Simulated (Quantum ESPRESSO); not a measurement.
## WO3: equation of state with PBE

Crystal: WO3.

```
W O
1.0
     3.80620    0.00000    0.00000
     0.00000    3.80620    0.00000
     0.00000    0.00000    3.80620
W O
1 3
Direct
  0.00000 0.00000 0.00000
  0.50000 0.00000 0.00000
  0.00000 0.50000 0.00000
  0.00000 0.00000 0.50000
```

The cell comes from a database or a generator and needn't be the stable form of this composition.

| Property | Result |
| --- | --- |
| Program | Quantum ESPRESSO 7.5 |
| Task | equation of state |
| Functional | PBE |
| Potentials or basis | SSSP 1.3 efficiency PBE |
| Cutoff | 748 eV |
| Density cutoff | 5987 eV |
| k mesh | 7 × 7 × 7 |
| Occupations | fermi-dirac, width 0.05 eV |
| Spin | no spin polarisation |

```
Equilibrium volume                      : 14.08 Å³/atom
Bulk modulus                            : 233 GPa
Pressure derivative of the bulk modulus : 4.5
```

Energy against volume, from the lowest point:
| volume (Å³/atom) | energy (meV/atom) |
| --- | --- |
| 12.958 | 75.95 |
| 13.234 | 41.57 |
| 13.510 | 18.21 |
| 13.785 | 4.68 |
| 14.061 | 0.00 |
| 14.337 | 3.27 |
| 14.612 | 13.64 |

All runs of the series together: 4.7 min on 1 thread of Arm Neoverse V1, with other jobs on the host.

Spin-orbit coupling is left out, which matters for the levels of W.
